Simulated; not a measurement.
## SCF log, CrB

CrB is taken as a measured crystal structure (space group Cmcm), 4 atoms in the cell. Source: COD entry 9008948, which need not be the ambient phase.

Method: DFT, PBE, PAW, plane waves, scalar-relativistic in a development build ahead of 0.2.0.

Input:

```yaml
crystal:
  lattice:
    - [1.4845, -3.929, 0.0]
    - [1.4845, 3.929, 0.0]
    - [0.0, 0.0, 2.932]
  atoms:
    - { symbol: Cr, position: [0.8555, 0.1445, 0.75] }
    - { symbol: Cr, position: [0.1445, 0.8555, 0.25] }
    - { symbol: B, position: [0.565, 0.435, 0.75] }
    - { symbol: B, position: [0.435, 0.565, 0.25] }
hamiltonian:
  xc: pbe
  pseudopotentials: { kind: paw }
basis:
  ecutwfc: 420
kpoints:
  mp_grid: { grid: [8, 8, 8] }
scf:
  occupations: { method: fermi_dirac, width: 0.1 }
  lower_state_search: "off"
output:
  forces: true
  stress: true
```

Output (shortened):

```
Pseudopotentials: kind: paw
Pseudopotential: Cr, paw, valence charge 14, recommended cutoff 420 eV (normal), Cr.paw
Pseudopotential: B, paw, valence charge 3, recommended cutoff 420 eV (normal), B.paw
Functional definition: PBE
Crystal: 4 atoms, lattice volume = 34.202 Å³
Basis set: ecut = 420 eV, 637 PW (Γ), exchange–correlation on 60×60×40 points (8 copies of the dense FFT grid, shifted against one another)
Bands: 21, of which v1, the nominal top of the filled ones, is band 17 counted from 1 (16 counted from 0)
Symmetry: 8 space group operations
Space group: Cmcm (ITA 63), of the structure as read, at distance tolerance 3.2e-5 Å
k-points: 105 of 512
Non-local potential: Cr, projectors of the file, l = 0: 3, l = 1: 2, l = 2: 3, l = 3: 1
Non-local potential: B, projectors of the file, l = 0: 2, l = 1: 2, l = 2: 1
Initial density: superposition of atomic densities (neutral atoms: chi_scale 0, normalization atom), corrected by the library's trained network
Initial wavefunctions: pseudopotential atomic-orbital guess
Functional: x = pbe(κ = 0.804, μ = 0.2195149727645171), c = pbe(β = 0.06672455060314922)
SCF iter   1: F=—  HF=-7069.460688 eV  |F-HF|=—  |Δ(HF+E_count)|=         —  Δρ=5.01e-3  dr2=4.00e-3  ethr=1.77e-3  ⟨swp⟩=4.4  Hψ=8014  notcnv=0
preconditioner: auto → Kerker (q_TF=auto, 2.726 Å⁻¹)  [metal: Δε(μ)=0.026 eV  Ē_g=5.399 eV  σ=0.100 eV  W_gap=0.06  n_scr=12 (ndim 8)  ℏωp=26.9 eV  f_vac=0.000  D(μ)=2.87/eV (n_scr^D=38)]
SCF iter   2: F=—  HF=-7069.459773 eV  |F-HF|=—  |Δ(HF+E_count)|=   9.14e-4  Δρ=2.07e-3  dr2=8.52e-4  ethr=1.18e-5  ⟨swp⟩=2.1  Hψ=3877  notcnv=0
SCF iter   3: F=—  HF=-7069.459803 eV  |F-HF|=—  |Δ(HF+E_count)|=   3.00e-5  Δρ=5.71e-4  dr2=1.09e-4  ethr=2.51e-6  ⟨swp⟩=2.7  Hψ=3537  notcnv=0
SCF iter   4: F=—  HF=-7069.459801 eV  |F-HF|=—  |Δ(HF+E_count)|=   1.99e-6  Δρ=1.63e-4  dr2=7.71e-6  ethr=3.21e-7  ⟨swp⟩=2.0  Hψ=3114  notcnv=0
SCF iter   5: F=—  HF=-7069.459859 eV  |F-HF|=—  |Δ(HF+E_count)|=   5.81e-5  Δρ=4.87e-5  dr2=7.24e-7  ethr=2.27e-8  ⟨swp⟩=2.7  Hψ=4132  notcnv=0
SCF iter   6: F=-7069.459859 eV  HF=-7069.459859 eV  |F-HF|=2.90e-8  |Δ(HF+E_count)|=   6.20e-8  Δρ=1.26e-5  dr2=5.33e-8  ethr=2.94e-10  ⟨swp⟩=4.0  Hψ=7228  notcnv=0
SCF 1 converged in 6 iterations: F = -7069.459859 eV  dr2 = 5.33e-8
  greatest PAW one-centre occupation: 1.000 electrons in one spin orbital (limit 2), on the Cr atom at site 1 (counted from 0), in its partial waves of l = 0
SCF converged after 6 iterations
Free energy (F): -7069.459859 eV
Harris-Foulkes:  -7069.459859 eV  (|F-HF|=2.90e-8)
Internal energy: -7069.364180 eV  (E = F + TS)
E sigma→0 (E₀):  -7069.412019 eV
Entropy (-TS):   -0.095680 eV (-23.920 meV/atom)
Fermi energy:    17.734067 eV
--- Per-component energies (eV) ---
  E_band       = -283.316137
  E_kinetic    = 787.586305
  E_local      = -2672.007459  (includes V_loc(G=0)·N_el)
  E_nonlocal   = 178.112758
  E_hartree    = 1171.220339
  E_xc         = -346.805758
  E_vxc        = -436.987359  (∫ρ·V_xc dr)
  E_paw        = -2546.170213  (= ΣΔE_a)
  E_vpaw       = -482.460112  (= ΣTr[D̂ρ^β])
  E_aug_tail   = 0.000757  (compensation charges beyond the density's cutoff)
  E_ewald      = -3641.300909
  E_smearing   = -0.095680  (= −TS)
  E_closure    = 0.000000  (closes the sum)
  Σ components = -7069.459859   (vs F -7069.459859, Δ=0.00e0)
--- Forces (eV/Å), atoms counted from 1 ---
  atom   1  Cr     0.00000000     0.00280829     0.00000000
  atom   2  Cr    -0.00000000    -0.00280829    -0.00000000
  atom   3  B      0.00000000     0.04308523     0.00000000
  atom   4  B     -0.00000000    -0.04308523    -0.00000000
  max |Σ_I F_I| component: 5.55e-17 eV/Å
--- Stress (GPa, compression-positive) ---
       -8.015103       0.000000       0.000000
        0.000000      -5.000478      -0.000000
        0.000000      -0.000000      -6.184701
  P = ⅓ Tr σ = -6.4001 GPa (-64.001 kbar)
```

The run took 0.95 s on 2 threads of AMD EPYC 9R45, on a shared host, peak memory 0.49 GiB.
